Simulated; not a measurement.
# NiO2: equation of state with PBE

The system is NiO2.

```xyz
3
Lattice="1.4021 0.8095 6.9743 -1.4021 0.8095 6.9743 0.0000 -1.6190 6.9743" Properties=species:S:1:pos:R:3 pbc="T T T"
Ni    0.0000    0.0000    0.0000
O     0.0000    0.0000    7.9254
O     0.0000    0.0000   12.9975
```

The cell comes from a database or a generator and needn't be the stable form of this composition.

```json
{
  "Program": "unnamed code",
  "Task": "equation of state",
  "Functional": "PBE",
  "Potentials or basis": "all-electron LAPW, scalar-relativistic",
  "Basis error allowed": "0.001 eV/atom",
  "k mesh": "11 × 11 × 11",
  "Occupations": "fermi-dirac, width 0.05 eV",
  "Spin": "collinear spin, ferromagnetic start",
  "Starting moments": "[1.0, 0.0, 0.0] μB"
}
```

| Property | Result |
| --- | --- |
| Equilibrium volume | 15.94 Å³/atom |
| Bulk modulus at fixed shape and positions | 122 GPa |
| Pressure derivative of the bulk modulus | 4.6 |

Energy against volume, from the lowest point:
| volume (Å³/atom) | energy (meV/atom) |
| --- | --- |
| 14.882 | 30.16 |
| 15.199 | 14.11 |
| 15.516 | 4.28 |
| 15.832 | 0.00 |
| 16.149 | 0.69 |
| 16.466 | 5.82 |
| 16.782 | 14.93 |

All runs of the series together: 3.9 min on 4 threads of Intel(R) Xeon(R) Platinum 8488C (Sapphire Rapids), on a shared host.

Caveat: the cell was scaled at fixed shape and fractional positions, which overstates the stiffness of a crystal with free parameters, most of all of layers and chains; the starting moments weren't kept.
